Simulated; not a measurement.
# LaC2: how the settings move a single-point run

Aim: see which settings change the result for LaC2, by how much, and at what cost.

Method: reference: DFT, PBE, norm-conserving pseudopotentials, the program's default files, scalar-relativistic.

9 further runs of the same task are left out: 5 for a broken database entry, 4 that didn't finish.

## (1) The structure to begin with

Symmetry: I4/mmm, No. 139, tetragonal system. The conventional cell has a = 3.934 Å, b = 3.934 Å, c = 6.572 Å, α = 90.00°, β = 90.00°, γ = 90.00°. La (site symmetry 4/mmm) is surrounded by 10 C at 2.65 to 2.85 Å. C (site symmetry 4mm) has 1 C at 1.27 Å as nearest neighbours.

Coordinates:

```
CELL_PARAMETERS angstrom
-1.96700 1.96700 3.28600
1.96700 -1.96700 3.28600
1.96700 1.96700 -3.28600
ATOMIC_POSITIONS crystal
La 0.00000 0.00000 0.00000
C 0.40300 0.40300 0.00000
C 0.59700 0.59700 0.00000
```

## (2) Baseline

Input file input.yaml:

```yaml
crystal:
  lattice:
    - [-1.967, 1.967, 3.286]
    - [1.967, -1.967, 3.286]
    - [1.967, 1.967, -3.286]
  atoms:
    - { symbol: La, position: [0.0, 0.0, 0.0] }
    - { symbol: C, position: [0.403, 0.403, 0.0] }
    - { symbol: C, position: [0.597, 0.597, 0.0] }
kpoints:
  mp_grid: { grid: [10, 10, 10] }
scf:
  occupations: { method: fermi_dirac, width: 0.05 }
hamiltonian:
  xc: pbe
  pseudopotentials: { kind: nc }
output:
  forces: true
  stress: true
  eigenvalues: true
  populations: true
```

Launch:

```
dft run input.yaml --threads 1 --pin off --max-ram 3072MiB --backend cpu --events-out ev --progress --plain --runs-dir out
```

From the output:

```text
[...]
Basis set: ecut = 1496.626244 eV, 6741 PW (Γ), exchange–correlation on 120×120×120 points (8 copies of the dense FFT grid, shifted against one another)
[...]
k-points: 102 of 1000
[...]
SCF iter   1: F=—  HF=-1284.296125 eV  |F-HF|=—  |Δ(HF+E_count)|=         —  Δρ=7.68e-2  dr2=2.85e0  ethr=3.10e-3  ⟨swp⟩=19.5  Hψ=22745  notcnv=0
preconditioner: auto → Kerker (q_TF=auto, 2.315 Å⁻¹)  [metal: Δε(μ)=0.020 eV  Ē_g=11.488 eV  σ=0.050 eV  W_gap=0.10  n_scr=14 (ndim 8)  ℏωp=21.5 eV  f_vac=0.000  D(μ)=1.24/eV (n_scr^D=10)]
SCF iter   2: F=—  HF=-1283.548980 eV  |F-HF|=—  |Δ(HF+E_count)|=   7.47e-1  Δρ=3.85e-2  dr2=6.42e-1  ethr=3.10e-3  ⟨swp⟩=3.1  Hψ=3236  notcnv=0
[...]
SCF iter   7: F=—  HF=-1283.349610 eV  |F-HF|=—  |Δ(HF+E_count)|=   2.96e-6  Δρ=1.80e-5  dr2=1.03e-7  ethr=5.26e-10  ⟨swp⟩=14.8  Hψ=13180  notcnv=0
SCF iter   8: F=-1283.349611 eV  HF=-1283.349611 eV  |F-HF|=2.61e-11  |Δ(HF+E_count)|=   1.42e-7  Δρ=2.78e-6  dr2=1.89e-9  ethr=5.26e-10  ⟨swp⟩=6.9  Hψ=6327  notcnv=0
[...]
SCF converged after 8 iterations
Free energy (F): -1283.349611 eV
[...]
E sigma→0 (E₀):  -1283.344600 eV
[...]
Fermi energy:    10.636130 eV
[...]
  P = ⅓ Tr σ = 2.2097 GPa (22.097 kbar)
[...]
```

Wall time 45 s (1 thread of Arm Neoverse V1, shared host); peak memory 0.64 GiB.

## (3) Changing settings: accuracy high

input.yaml: that of step 2 with these lines changed.

```diff
@@ -21 +21,2 @@
   populations: true
+accuracy: high
```

Launch:

```
dft run input.yaml --threads 1 --pin off --max-ram 3072MiB --backend cpu --events-out ev --progress --plain --runs-dir out
```

Standard output (excerpt; [...] marks lines left out):

```text
La: projections on atomic orbitals take those of the free atom [Kr 4d10] 4f0 5s2 5p6 5d1 6s2, of charge +0.00 (hamiltonian.pseudopotentials.projection_atoms)
[...]
Pseudopotentials: kind: nc
Pseudopotential: La, nc, valence charge 11, recommended cutoff 1496.626244 eV (normal), La.nc.paw
Pseudopotential: C, nc, valence charge 4, recommended cutoff 1115.666836 eV (normal), C.nc.paw
Functional definition: PBE
[...]
Crystal: 3 atoms, lattice volume = 50.855 Å³
Basis set: ecut = 1496.626244 eV, 6741 PW (Γ), exchange–correlation on 128×128×128 points (8 copies of the dense FFT grid, shifted against one another)
Bands: 14, of which v1, the nominal top of the filled ones, is band 10 counted from 1 (9 counted from 0)
Symmetry: 16 space group operations
Space group: I4/mmm (ITA 139), of the structure as read, at distance tolerance 3.7e-5 Å
k-points: 102 of 1000
[...]
SCF iter   1: F=—  HF=-1284.296125 eV  |F-HF|=—  |Δ(HF+E_count)|=         —  Δρ=7.68e-2  dr2=2.85e0  ethr=3.10e-3  ⟨swp⟩=19.5  Hψ=22745  notcnv=0
[...]
SCF iter  10: F=-1283.349611 eV  HF=-1283.349611 eV  |F-HF|=2.50e-12  |Δ(HF+E_count)|=  7.50e-12  Δρ=1.60e-7  dr2=9.87e-12  ethr=1.00e-12  ⟨swp⟩=9.9  Hψ=8330  notcnv=0
[...]
SCF converged after 10 iterations
Free energy (F): -1283.349611 eV
[...]
E sigma→0 (E₀):  -1283.344600 eV
Entropy (-TS):   -0.010020 eV (-3.340 meV/atom)
Fermi energy:    10.636133 eV
[...]
--- Forces (eV/Å), atoms counted from 1 ---
  atom   1  La     0.00000000     0.00000000    -0.00000000
  atom   2  C      0.00000000     0.00000000    -1.20311708
  atom   3  C      0.00000000     0.00000000     1.20311708
[...]
--- Stress (GPa, compression-positive) ---
        0.954655       0.000000       0.000000
        0.000000       0.954655      -0.000000
       -0.000000      -0.000000       4.720150
  P = ⅓ Tr σ = 2.2098 GPa (22.098 kbar)
--- Band table (eV; the first three rows and the last of 102) ---
  k-point 0: bands = ["-21.8954", "-5.4281", "-5.4281", "-5.2937", "-4.2921", "5.6544", "5.7983", "7.3193", "7.3193", "10.5777", "10.5777", "11.1802", "12.4406", "13.0320"]
[...]
--- Löwdin populations: 3 sites ---
  site symbol       q [e]
     0     La     10.3027
     1      C      4.3169
     2      C      4.3169
  spilling = 0.003338 (of n_electrons = 19.000000)
```

Run time: 56 s. Hardware: 1 thread of Arm Neoverse V1, shared host; peak memory 0.68 GiB.

The changed input (accuracy level) leaves the energy the same to the digits printed.

## (4) Comparison

| run | ending | energy change | pressure (GPa) | gap (eV) | force (eV/Å) | cycles | time |
| --- | --- | --- | --- | --- | --- | --- | --- |
| reference | converged | 0 | 2.2 | 0.00 | 1.20 | 8 | 45 s |
| 1: accuracy high | converged | 0.0 meV/atom | 2.2 | 0.00 | 1.20 | 10 | 56 s |

Residual by cycle in the longest SCF loop of each run; runs are numbered as in the table. The quantity is the density residual dr2, in eV.

```
cycle  reference    run 1
    1       2.85     2.85
    2      0.642    0.642
    3     0.0279   0.0279
    4    0.00226  0.00226
    5     6.7e-5   6.7e-5
    6     2.2e-6   2.2e-6
    7     1.0e-7   1.0e-7
    8     1.9e-9   1.9e-9
    9          -  1.1e-10
   10          -  9.9e-12
```

The changed input (accuracy level) leaves the energy the same to the digits printed.
